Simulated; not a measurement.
**NiF2: one geometry, two states**

An SCF can end in more than one state. Here NiF2, a crystal from a database, its volume scaled a little, is run from each state found earlier: which lies lowest, and what else changes?

Method: DFT, r2SCAN, with U_eff = 2.92 eV on Ni d, plane waves, PAW.

## (1) The structure

It takes space group P4_2/mnm (No. 136, tetragonal). Conventional cell: a = 4.689 Å, b = 4.689 Å, c = 3.109 Å, α = 90.00°, β = 90.00°, γ = 90.00°. Around Ni (site symmetry mmm) lie 6 F at 2.00 to 2.04 Å. F (site symmetry m2m) is surrounded by 3 Ni at 2.00 to 2.04 Å.

Structure file:

```
Ni F
1.0
     4.68851    0.00000    0.00000
     0.00000    4.68851    0.00000
     0.00000    0.00000    3.10947
Ni F
2 4
Direct
  0.00000 0.00000 0.00000
  0.50000 0.50000 0.50000
  0.30120 0.30120 0.00000
  0.19880 0.80120 0.50000
  0.69880 0.69880 0.00000
  0.80120 0.19880 0.50000
```

The states: A, Ni1 up, Ni2 up (collinear spin); B, Ni1 up, Ni2 down (collinear spin). Each run reads its own saved solution as saved_state.

## (2) Run from state A

input.yaml reads:

```yaml
crystal:
  lattice:
    - [4.68850727, 0.0, 0.0]
    - [0.0, 4.68850727, 0.0]
    - [0.0, 0.0, 3.1094711]
  atoms:
    - { symbol: Ni, position: [0.0, 0.0, 0.0], spin: 2.0 }
    - { symbol: Ni, position: [0.5, 0.5, 0.5], spin: 2.0 }
    - { symbol: F, position: [0.3012, 0.3012, 0.0] }
    - { symbol: F, position: [0.1988, 0.8012, 0.5] }
    - { symbol: F, position: [0.6988, 0.6988, 0.0] }
    - { symbol: F, position: [0.8012, 0.1988, 0.5] }
kpoints:
  mp_grid: { grid: [5, 5, 8], shift: [0, 0, 0] }
magnetization:
  spin_polarized: true
scf:
  occupations: { method: gaussian, width: 0.2399 }
  lower_state_search: "off"
  max_iter: 200
hamiltonian:
  pseudopotentials: { kind: paw }
  xc: r2scan
  hubbard:
    projectors: all-electron-ortho-atomic
    sites: [{ species: Ni, l: d, u_eff: 2.92 }]
basis:
  ecutwfc: 500
  fft_grid_basis: typed
output:
  forces: true
  stress: true
  eigenvalues: true
  bader: true
  populations: true
  elf: true
  write_potential: true
  volumetric_format: npy
  dos:
    e_range: [-12, 8]
    de: 0.05
    projected: { site_lists: { F: [F], Ni: [Ni] } }
checkpoint:
  read: saved_state
```

Command:

```bash
$ dft run input.yaml --threads 1 --pin off --max-ram 2560MiB --backend cpu --events-out ev --progress --plain --runs-dir out
```

What it wrote, cut to the lines that bear on the results:

```text
Warning: RAYON_NUM_THREADS=1 ignored (pool sized by the plan → 1); use --threads N
Ni: projections on atomic orbitals take those of the free atom [Ne] 3s2 3p6 3d8 4s2, of charge +0.00 (hamiltonian.pseudopotentials.projection_atoms); the dataset's partial waves leave at most 1.6e-6 of an orbital's norm unspanned inside its sphere
F: projections on atomic orbitals take those of the free atom [He] 2s2 2p5, of charge +0.00 (hamiltonian.pseudopotentials.projection_atoms); the dataset's partial waves leave at most 1.6e-8 of an orbital's norm unspanned inside its sphere
[...]
Pseudopotentials: kind: paw
Pseudopotential: Ni, paw, valence charge 18, recommended cutoff 500 eV (meta_gga), Ni.paw
Pseudopotential: F, paw, valence charge 7, recommended cutoff 500 eV (meta_gga), F.paw
Functional definition: r2SCAN
[...]
Crystal: 6 atoms, lattice volume = 68.353 Å³
Basis set: ecut = 500 eV, 1723 PW (Γ), exchange–correlation on 144×144×96 points (64 copies of the dense FFT grid, shifted against one another)
Bands: 41, of which v1, the nominal top of the filled ones, is band 32 counted from 1 (31 counted from 0)
Symmetry: 16 space group operations
Space group: P42/mnm (ITA 136), of the structure as read, at distance tolerance 4.1e-5 Å
Magnetic group: BNS 136.495 (UNI 1155), of the structure as read, at distance tolerance 4.1e-5 Å
k-points: 30 of 200
[...]
Starting moments: Σ|m| = 4 μB on 2 of 6 sites; this step starts from the density that it was given
[...]
Free energy (F): -14930.870810 eV
[...]
E sigma→0 (E₀):  -14930.870810 eV
Fermi energy:    7.311927 eV
[...]
--- Forces (eV/Å), atoms counted from 1 ---
  atom   1  Ni     0.00000000    -0.00000000     0.00000000
  atom   2  Ni     0.00000000     0.00000000     0.00000000
  atom   3  F      0.14364320     0.14364320     0.00000000
  atom   4  F     -0.14364320     0.14364320     0.00000000
  atom   5  F     -0.14364320    -0.14364320     0.00000000
  atom   6  F      0.14364320    -0.14364320     0.00000000
[...]
--- Stress (GPa, compression-positive) ---
       -2.107657       0.000000       0.000000
        0.000000      -2.107657       0.000000
        0.000000       0.000000      -3.418369
  P = ⅓ Tr σ = -2.5446 GPa (-25.446 kbar)
--- Band table (eV; the first three rows and the last of 60) ---
[...]
Occupation matrices written to <dir>
--- Löwdin populations: 6 sites ---
  site symbol       q [e]    m [muB]
     0     Ni     16.5662     1.8014
     1     Ni     16.5662     1.8014
     2      F      7.6699     0.0971
     3      F      7.6699     0.0971
     4      F      7.6699     0.0971
     5      F      7.6699     0.0971
  spilling = 0.002940 (of n_electrons = 64.000000)
--- Bader charges: 6 sites ---
  site symbol  charge [e]  shift [e]    m [muB]
     0     Ni      1.5209     0.0057     1.8289
     1     Ni      1.5208     0.0057     1.8289
     2      F     -0.7604     0.0028     0.0855
     3      F     -0.7604     0.0028     0.0855
     4      F     -0.7604     0.0028     0.0855
     5      F     -0.7604     0.0028     0.0855
  estimated error of the sums over rays = 2.0e-4 e
```

It took 50 s on 1 thread of Intel Xeon 6975P-C (Granite Rapids), shared host; peak memory 0.67 GiB.

## (3) State A: levels and charges

Counts of states in windows (eV from the Fermi level; tetrahedra), total and projected:

```csv
from,to,total,up,down,F p,Ni d
-9.0,-8.0,2.10,2.00,0.10,1.15,0.85
-8.0,-7.0,5.04,3.24,1.80,3.34,1.44
-7.0,-6.0,5.51,2.83,2.68,4.18,1.17
-6.0,-5.0,8.19,3.18,5.01,5.97,2.12
-5.0,-4.0,7.65,5.24,2.41,4.14,3.44
-4.0,-3.0,8.81,4.32,4.48,2.98,5.76
-3.0,-2.0,2.71,1.19,1.53,1.18,1.52
-2.0,-1.0,0.00,0.00,0.00,0.00,0.00
-1.0,0.0,0.00,0.00,0.00,0.00,0.00
0.0,1.0,0.00,0.00,0.00,0.00,0.00
1.0,2.0,0.00,0.00,0.00,0.00,0.00
2.0,3.0,2.62,0.00,2.62,0.16,2.37
3.0,4.0,1.51,0.08,1.43,0.18,1.19
4.0,5.0,0.34,0.20,0.14,0.03,0.01
5.0,6.0,0.51,0.26,0.25,0.06,0.01
```

On the mesh the valence top lies at -2.29 eV and the conduction bottom at 2.29 eV on this scale.

Gathered by element (positive charge: electrons given up): Löwdin charges also hold the electrons that the projection spills.

```csv
element,atoms,Bader charge (e),Bader volume (Å³),Löwdin charge (e),"Bader moment, size (μB)"
Ni,2,+1.52,8.9,+1.43,1.83
F,4,-0.76,12.6,-0.67,0.09
```

The Löwdin projection spills 0.3 % of the electrons and depends on the orbitals chosen; where it disagrees with Bader's partition, neither is an observable.

Occupation eigenvalues of the Hubbard shells:

```csv
atom,shell,spin,eigenvalues
Ni1,d,up,1.00 1.00 1.00 1.00 1.00
Ni1,d,down,0.09 0.09 1.00 1.00 1.00
Ni2,d,up,1.00 1.00 1.00 1.00 1.00
Ni2,d,down,0.09 0.09 1.00 1.00 1.00
```

The main site moments: Ni1 up, Ni2 up.

## (4) State B: the run

Edit input.yaml of step 2 so:

```diff
@@ -7,3 +7,3 @@
     - { symbol: Ni, position: [0.0, 0.0, 0.0], spin: 2.0 }
-    - { symbol: Ni, position: [0.5, 0.5, 0.5], spin: 2.0 }
+    - { symbol: Ni, position: [0.5, 0.5, 0.5], spin: -2.0 }
     - { symbol: F, position: [0.3012, 0.3012, 0.0] }
@@ -14,2 +14,16 @@
   mp_grid: { grid: [5, 5, 8], shift: [0, 0, 0] }
+  band_path:
+    path:
+      - [0.0, 0.0, 0.0]
+      - [0.0, 0.5, 0.0]
+      - [0.5, 0.5, 0.0]
+      - [0.0, 0.0, 0.0]
+      - [0.0, 0.0, 0.5]
+      - [0.0, 0.5, 0.5]
+      - [0.5, 0.5, 0.5]
+      - [0.0, 0.0, 0.5]
+      - [0.0, 0.5, 0.0]
+      - [0.0, 0.5, 0.5]
+      - [0.5, 0.5, 0.0]
+    npoints: 7
 magnetization:
```

Command:

```bash
$ dft run input.yaml --threads 1 --pin off --max-ram 2560MiB --backend cpu --events-out ev --progress --plain --runs-dir out
```

What it wrote, cut to the lines that bear on the results:

```text
Warning: RAYON_NUM_THREADS=1 ignored (pool sized by the plan → 1); use --threads N
Ni: projections on atomic orbitals take those of the free atom [Ne] 3s2 3p6 3d8 4s2, of charge +0.00 (hamiltonian.pseudopotentials.projection_atoms); the dataset's partial waves leave at most 1.6e-6 of an orbital's norm unspanned inside its sphere
F: projections on atomic orbitals take those of the free atom [He] 2s2 2p5, of charge +0.00 (hamiltonian.pseudopotentials.projection_atoms); the dataset's partial waves leave at most 1.6e-8 of an orbital's norm unspanned inside its sphere
[...]
[... 4 set-up lines as earlier in the session ...]
[...]
Crystal: 6 atoms, lattice volume = 68.353 Å³
[...]
--- Stress (GPa, compression-positive) ---
       -2.222920      -0.000012       0.000000
       -0.000012      -2.222920       0.000000
        0.000000       0.000000      -3.934807
  P = ⅓ Tr σ = -2.7935 GPa (-27.935 kbar)
--- Band table (eV; the first three rows and the last of 90) ---
[...]
Occupation matrices written to <dir>
--- Löwdin populations: 6 sites ---
  site symbol       q [e]    m [muB]
     0     Ni     16.5710     1.7875
     1     Ni     16.5710    -1.7875
     2      F      7.6677    -0.0316
     3      F      7.6677     0.0316
     4      F      7.6677    -0.0316
     5      F      7.6677     0.0316
  spilling = 0.002924 (of n_electrons = 64.000000)
--- Bader charges: 6 sites ---
  site symbol  charge [e]  shift [e]    m [muB]
     0     Ni      1.5174     0.0056     1.8097
     1     Ni      1.5174     0.0056    -1.8097
     2      F     -0.7587     0.0028    -0.0286
     3      F     -0.7587     0.0028     0.0286
     4      F     -0.7587     0.0028    -0.0286
     5      F     -0.7587     0.0028     0.0286
  estimated error of the sums over rays = 2.0e-4 e
```

It took 80 s on 1 thread of Intel Xeon 6975P-C (Granite Rapids), shared host; peak memory 0.82 GiB.

## (5) What state B looks like

Counts of states in windows (eV from the Fermi level; tetrahedra), total and projected:

```csv
from,to,total,up,down,F p,Ni d
-9.0,-8.0,1.11,0.56,0.56,0.70,0.33
-8.0,-7.0,5.91,2.96,2.96,3.60,2.06
-7.0,-6.0,5.54,2.77,2.77,4.21,1.17
-6.0,-5.0,7.54,3.77,3.77,5.85,1.59
-5.0,-4.0,7.79,3.89,3.89,3.97,3.75
-4.0,-3.0,8.43,4.21,4.21,3.28,5.05
-3.0,-2.0,3.67,1.84,1.84,1.32,2.33
-2.0,-1.0,0.00,0.00,0.00,0.00,0.00
-1.0,0.0,0.00,0.00,0.00,0.00,0.00
0.0,1.0,0.00,0.00,0.00,0.00,0.00
1.0,2.0,0.00,0.00,0.00,0.00,0.00
2.0,3.0,2.23,1.12,1.12,0.16,1.97
3.0,4.0,1.88,0.94,0.94,0.19,1.57
4.0,5.0,0.32,0.16,0.16,0.03,0.01
5.0,6.0,0.51,0.26,0.26,0.06,0.01
```

On the mesh the valence top lies at -2.58 eV and the conduction bottom at 2.58 eV on this scale.

Gathered by element (positive charge: electrons given up): Löwdin charges also hold the electrons that the projection spills.

```csv
element,atoms,Bader charge (e),Bader volume (Å³),Löwdin charge (e),"Bader moment, size (μB)"
Ni,2,+1.52,9.0,+1.43,1.81
F,4,-0.76,12.6,-0.67,0.03
```

The Löwdin projection spills 0.3 % of the electrons and depends on the orbitals chosen; where it disagrees with Bader's partition, neither is an observable.

Occupation eigenvalues of the Hubbard shells:

```csv
atom,shell,spin,eigenvalues
Ni1,d,up,1.00 1.00 1.00 1.00 1.00
Ni1,d,down,0.09 0.10 1.00 1.00 1.00
Ni2,d,up,0.09 0.10 1.00 1.00 1.00
Ni2,d,down,1.00 1.00 1.00 1.00 1.00
```

The main site moments: Ni1 up, Ni2 down.

## (6) Results

```csv
state,free energy (meV/atom),largest site moment (μB),size of the net moment (μB/cell),gap (eV),pressure (GPa),largest force (eV/Å),SCF cycles
A,5.8,1.77,4.00,4.57,-2.5,0.20,10
B,0.0,1.76,0.00,5.11,-2.8,0.18,12
```

**Reading.** State B wins by 5.8 meV per atom over A. Gaps that take in a band path and gaps read on the mesh alone aren't sampled alike. Every run converged, so convergence alone does not show that a state is the lowest.

Keep in mind: gaps of Fe, Co and Ni magnets can come out low on these datasets.
